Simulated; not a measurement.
How far is PAW off for GaIr?

```yaml
crystal:
  lattice:
    - [3.02850, 0.00000, 0.00000]
    - [0.00000, 3.02850, 0.00000]
    - [0.00000, 0.00000, 3.02850]
  atoms:
    - { symbol: Ga, position: [0.00000, 0.00000, 0.00000] }
    - { symbol: Ir, position: [0.50000, 0.50000, 0.50000] }
```

Atom numbers follow the list: Ga1, Ir2.

Structure from Materials Project entry mp-11388 (possibly hypothetical), not relaxed further.

Spin–orbit coupling is left out, though it moves levels of the heavy atoms by tenths of an eV or more.

Levels of theory: DFT, PBEsol, PAW with the program's default frozen-core files, scalar-relativistic; DFT, PBEsol, all-electron PAW with datasets made for the crystal, scalar-relativistic; DFT, PBEsol, all-electron LAPW, scalar-relativistic.

For PAW: a Γ-centred 12×12×12 k mesh, Fermi–Dirac smearing of 0.08 eV, cutoff 420 eV, no spin polarisation; the PAW files were made with PBE, and the program remakes their frozen cores for this functional. The crystal-made all-electron datasets (AE datasets) take a cutoff of 300 eV at this cell. LAPW targets a basis error of 1 meV/atom. The runs share mesh, smearing and spin set-up. Plane-wave (PAW) pressures include the program's estimate of the Pulay term.

Stress and pressure are positive in compression.

Levels count from the Fermi level.

```json
{"quantity": "pressure (GPa)", "PAW": "-2.02", "AE datasets": "-1.97", "LAPW": "-1.97"}
{"quantity": "highest filled level at X (eV)", "PAW": "-1.383", "AE datasets": "-1.383", "LAPW": "-1.383"}
{"quantity": "lowest empty level at X (eV)", "PAW": "0.243", "AE datasets": "0.243", "LAPW": "0.243"}
{"quantity": "highest filled level at M (eV)", "PAW": "-0.183", "AE datasets": "-0.184", "LAPW": "-0.184"}
{"quantity": "lowest empty level at M (eV)", "PAW": "2.791", "AE datasets": "2.792", "LAPW": "2.792"}
{"quantity": "highest filled level at Γ (eV)", "PAW": "-1.432", "AE datasets": "-1.433", "LAPW": "-1.433"}
{"quantity": "lowest empty level at Γ (eV)", "PAW": "3.764", "AE datasets": "3.766", "LAPW": "3.766"}
```

PAW's pressure differs from the LAPW value by -0.05 GPa. Datasets made for the crystal and LAPW share parts of one code, so their agreement isn't an independent check.

Run times: 3 timed runs behind this (inputs of 2 atoms) took 18 to 44 s of wall time each, on one thread of Arm Neoverse V1. Launch command: `dft run input.yaml --threads 1 --pin off --max-ram 2048MiB --backend cpu --events-out ev --progress --plain --runs-dir out`. The hosts were shared with other jobs. The program was a development build.
